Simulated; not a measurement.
Calculated field gradients at the nuclei for IrO2

The cell is an entry of the Crystallography Open Database (COD) whose atoms were relaxed with PBE, the cell held.

Space group P4_2/mnm (No. 136); a = 4.4990, c = 3.1460 Å.

```
site  Wyckoff  site symmetry       x       y       z
  Ir       2a           m.mm  0.0000  0.0000  0.0000
   O       4f           m.2m  0.3079  0.3079  0.0000
```

One atom of each set is listed.

Method: Kohn–Sham DFT, PBE, plane waves and PAW, scalar-relativistic, collinear spin, 420 eV cutoff, Γ-centred 10×10×15 k-points, Fermi–Dirac smearing 0.05 eV. Start moments as typed (μB): 1 on each Ir, none on the rest.

V_zz is the principal component of the electric field gradient with the largest magnitude, η = (V_xx − V_yy)/V_zz and C_Q = eQV_zz/h.

¹⁹³Ir: I = 3/2, Q = 751.0 mb; ¹⁷O: I = 5/2, Q = -25.58 mb. Nuclear quadrupole moments: year-2017 set (Pyykkö).

```json
{"site": "Ir", "atoms": "2", "first shell": "6 O at 1.96–1.99 Å", "V_zz (10²¹ V/m²)": "-12.90", "η": "0.54", "C_Q (MHz)": "-234"}
{"site": "O", "atoms": "4", "first shell": "3 Ir at 1.96–1.99 Å", "V_zz (10²¹ V/m²)": "-9.68", "η": "0.20", "C_Q (MHz)": "5.99"}
```

At O V_zz stands upright on the plane through its three neighbours (within 1°).

At this cell the PBE pressure is 7 GPa, so with PBE the cell would grow if it were relaxed. The run finds no gap above 0.1 eV (a metal, or nearly one), so the gradients can move by 10 % or more with the k-mesh. Spin–orbit coupling is left out, which by the program's warning shifts gradients at and beside heavy atoms such as Ir by some per cent, and by up to a factor of two. Semilocal functionals can leave a metal where correlation in the d or f shell opens a gap in the real compound, and that would change the values at and beside Ir. The start moments die out, and the run ends without spin.

Time and hardware: the run behind this (6 atoms in its input) took 55 s on one thread of Intel Xeon 6975P-C (Granite Rapids), with a peak memory of 0.97 GiB. Launch command: `dft run input.yaml --threads 1 --pin off --max-ram 3072MiB --backend cpu --events-out ev --progress --plain --runs-dir out`. The host was shared, and the program was a development build.
